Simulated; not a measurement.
# ZnS: Ni on a Zn site

Method: DFT PBE, scalar-relativistic, plane waves, PAW. (420 eV cutoff, 2×2×2 k-mesh, Gaussian smearing of 0.01 eV, collinear spin)

Host crystal, relaxed:

```
Zn S
1.0
     1.92310    1.11030    9.44929
    -1.92310    1.11030    9.44929
     0.00000   -2.22061    9.44929
Zn S
3 3
Direct
  0.99997 0.99997 0.99997
  0.22225 0.22225 0.22225
  0.44453 0.44453 0.44453
  0.08330 0.08330 0.08330
  0.52785 0.52785 0.52785
  0.30543 0.30543 0.30543
```

Supercell of 30 atoms, rows in host cell vectors: -1 -1 2; 0 0 1; -3 2 1. Atoms relax at the host's cell from a start displaced at random by 0.05 Å near the defect, so other minima may exist. The cell is small, so energies carry finite-size errors of tenths of an eV. The host's Kohn–Sham gap is 2.06 eV.

Defect: Ni on a Zn site, charge 0.

Command:

```bash
dft run input.yaml --threads 4 --pin off --max-ram 10240MiB --backend cpu --events-out ev --progress --plain --runs-dir out
```

The input:

```yaml
crystal:
  lattice:
    - [0.0, -6.661821405, 0.0]
    - [0.0, -2.220607135, 9.4492875342]
    - [-9.6155109536, -3.3309107025, 0.0]
  atoms:
    - { symbol: Ni, position: [0.5935153301, 1.0082039301, 0.7991068449], spin: 2.0 }
    - { symbol: Zn, position: [0.8000340935, 0.9998977195, 0.4] }
    - { symbol: Zn, position: [0.2000340935, 0.9998977195, 0.6] }
    - { symbol: Zn, position: [0.4000340935, 0.9998977195, 0.2] }
    - { symbol: Zn, position: [3.40935e-05, 0.9998977195, 0.0] }
    - { symbol: Zn, position: [0.3777461544, 0.6667615369, 0.8] }
    - { symbol: Zn, position: [0.5777461544, 0.6667615369, 0.4] }
    - { symbol: Zn, position: [0.9777461544, 0.6667615369, 0.6] }
    - { symbol: Zn, position: [0.1777461544, 0.6667615369, 0.2] }
    - { symbol: Zn, position: [0.7777461544, 0.6667615369, 0.0] }
    - { symbol: Zn, position: [0.1554679134, 0.3335962599, 0.8] }
    - { symbol: Zn, position: [0.3554679134, 0.3335962599, 0.4] }
    - { symbol: Zn, position: [0.7554679134, 0.3335962599, 0.6] }
    - { symbol: Zn, position: [0.9554679134, 0.3335962599, 0.2] }
    - { symbol: Zn, position: [0.5554679134, 0.3335962599, 0.0] }
    - { symbol: S, position: [0.511282087, 0.2510932802, 0.8143529057] }
    - { symbol: S, position: [0.7167048925, 0.2498853226, 0.4] }
    - { symbol: S, position: [0.1167048925, 0.2498853226, 0.6] }
    - { symbol: S, position: [0.3167048925, 0.2498853226, 0.2] }
    - { symbol: S, position: [0.9167048925, 0.2498853226, 0.0] }
    - { symbol: S, position: [0.072146902, 0.583559294, 0.8] }
    - { symbol: S, position: [0.272146902, 0.583559294, 0.4] }
    - { symbol: S, position: [0.672146902, 0.583559294, 0.6] }
    - { symbol: S, position: [0.872146902, 0.583559294, 0.2] }
    - { symbol: S, position: [0.472146902, 0.583559294, 0.0] }
    - { symbol: S, position: [0.2931449288, 0.9256372208, 0.7972642386] }
    - { symbol: S, position: [0.4945740443, 0.9162778671, 0.4] }
    - { symbol: S, position: [0.9046709882, 0.9029283826, 0.5980664603] }
    - { symbol: S, position: [0.0945740443, 0.9162778671, 0.2] }
    - { symbol: S, position: [0.6963910167, 0.9236362185, 0.0039111839] }
  host:
    lattice:
      - [1.9231021907, 1.1103035675, 9.4492875342]
      - [-1.9231021907, 1.1103035675, 9.4492875342]
      - [0.0, -2.220607135, 9.4492875342]
    atoms:
      - { symbol: Zn, position: [0.9999659065, 0.9999659065, 0.9999659065] }
      - { symbol: Zn, position: [0.2222538456, 0.2222538456, 0.2222538456] }
      - { symbol: Zn, position: [0.4445320866, 0.4445320866, 0.4445320866] }
      - { symbol: S, position: [0.0832951075, 0.0832951075, 0.0832951075] }
      - { symbol: S, position: [0.527853098, 0.527853098, 0.527853098] }
      - { symbol: S, position: [0.3054259557, 0.3054259557, 0.3054259557] }
basis:
  ecutwfc: 420
  xc_grid: 2
kpoints:
  mp_grid: { grid: [2, 2, 2], shift: [0.0, 0.0, 0.0] }
hamiltonian:
  xc: pbe
scf:
  occupations: { method: gaussian, width: 0.01 }
output:
  forces: true
  stress: false
  eigenvalues: true
  populations: true
  charged_corrections:
    defect_position: [0.60003409, 0.99989772, 0.8]
    epsilon: [[9.1424, 0.0, 0.0], [0.0, 9.1424, 0.0], [0.0, 0.0, 9.5496]]
  write_density: true
  write_potential: true
  elf: true
  volumetric_format: npy
magnetization:
  spin_polarized: true
relax:
  adjacent_minimum: "off"
  f_tol: 0.025
  max_steps: 45
```

From the output:

```
Warning: RAYON_NUM_THREADS=4 ignored (pool sized by the plan → 4); use --threads N
Crystal: 30 atoms, lattice volume = 605.291 Å³
Basis set: ecut = 420 eV, 11811 PW (Γ), exchange–correlation on 90×144×144 points (8 copies of the dense FFT grid, shifted against one another)
Bands: 169, of which v1, the nominal top of the filled ones, is band 138 counted from 1 (137 counted from 0)
Symmetry: 1 space group operations
Space group: P1 (ITA 1), of the structure as read, at distance tolerance 8.5e-5 Å
k-points: 8
relax step   1: F+E_penalty+E_count = -65859.43772902 eV  Δ(F+E_penalty+E_count) = +0.000e0 eV  max|allowed force component| = 1.226e0 eV/Å  Δτ_max = 0.0000 Å
relax step   2: F+E_penalty+E_count = -65859.68463575 eV  Δ(F+E_penalty+E_count) = -2.469e-1 eV  max|allowed force component| = 5.153e-1 eV/Å  Δτ_max = 0.0965 Å
relax step   3: F+E_penalty+E_count = -65859.71195394 eV  Δ(F+E_penalty+E_count) = -2.732e-2 eV  max|allowed force component| = 3.780e-1 eV/Å  Δτ_max = 0.1513 Å
relax step   4: F+E_penalty+E_count = -65859.76497228 eV  Δ(F+E_penalty+E_count) = -5.302e-2 eV  max|allowed force component| = 5.107e-2 eV/Å  Δτ_max = 0.0888 Å
relax step   5: F+E_penalty+E_count = -65859.76647376 eV  Δ(F+E_penalty+E_count) = -1.501e-3 eV  max|allowed force component| = 1.686e-2 eV/Å  Δτ_max = 0.0141 Å
SCF converged after 8 iterations
Free energy (F): -65859.766474 eV
E sigma→0 (E₀):  -65859.766474 eV
Fermi energy:    6.179700 eV
```

The relaxation gained 0.33 eV in 5 steps. It took 79 s on 4 threads of AMD EPYC 9R45 96-Core Processor (Zen 5) (shared host), peak memory 3.1 GiB.